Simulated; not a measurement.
How much do the gradients of SnO2 depend on the method?

Cell: a Materials Project structure (computed, not necessarily an observed phase), taken as it stands.

```
Sn O
1.0
     4.78800    0.00000    0.00000
     0.00000    4.86658    0.00000
     0.00000    0.00000    3.24090
Sn O
2 4
Cartesian
  2.3940 2.4333 1.6204
  0.0000 0.0000 0.0000
  1.3974 1.5624 0.0000
  3.7914 0.8709 1.6204
  0.9966 3.9957 1.6204
  3.3906 3.3042 0.0000
```

Sites (sets of like atoms) are named by element and the number of their first atom in this list.

First run. Method: Kohn–Sham DFT, PBE, plane waves and PAW, scalar-relativistic, 420 eV cutoff, Γ-centred 7×7×10 k-points, Fermi–Dirac smearing 0.01 eV.

```csv
site,atom,V_zz (10²¹ V/m²),η
Sn,1,-5.13,0.85
O,3,-11.23,0.13
```

Second run. The same atoms and settings, except that the functional is r2SCAN and the cutoff is 500 eV.

Task: What does the second run give?

Result: 

| site | atom | V_zz | η | change of V_zz |
| --- | --- | --- | --- | --- |
| Sn | 1 | -5.05 | 0.86 | +0.08 |
| O | 3 | -10.99 | 0.11 | +0.24 |

The largest change of V_zz is on O, from -11.23 to -10.99. In per cent, |V_zz| changes by -2 on Sn, -2 on O (all sites that start above 0.5). Isomer shifts (Sn against SnO₂, from the density at the nucleus and a line fitted to measured compounds for each functional; the lines scatter by about 0.1 mm/s, so smaller changes between functionals mean little): Sn 0.07 → 0.07 mm/s.

For the first run: Without spin–orbit coupling (the program notes it for Sn) the gradients can shift by some per cent, and by up to a factor of two, as the program warns.
For the second run: At this cell the r2SCAN pressure is -8 GPa, so with r2SCAN the cell would shrink if it were relaxed. The entry's cell may itself be off. Without spin–orbit coupling (the program notes it for Sn) the gradients can shift by some per cent, and by up to a factor of two, as the program warns. With these PAW files V_zz is typically within 2 to 3 % of all-electron values, but misses above 10 % occur on Sn.

Of two timed runs behind this (inputs of 6 atoms), the shorter needed 33 s of wall time and the longer 68 s, on one thread of Arm Neoverse N1. Launch command: `dft run input.yaml --threads 1 --pin off --max-ram 3072MiB --backend cpu --events-out ev --progress --plain --runs-dir out`. The hosts were shared, and the program was a development build.
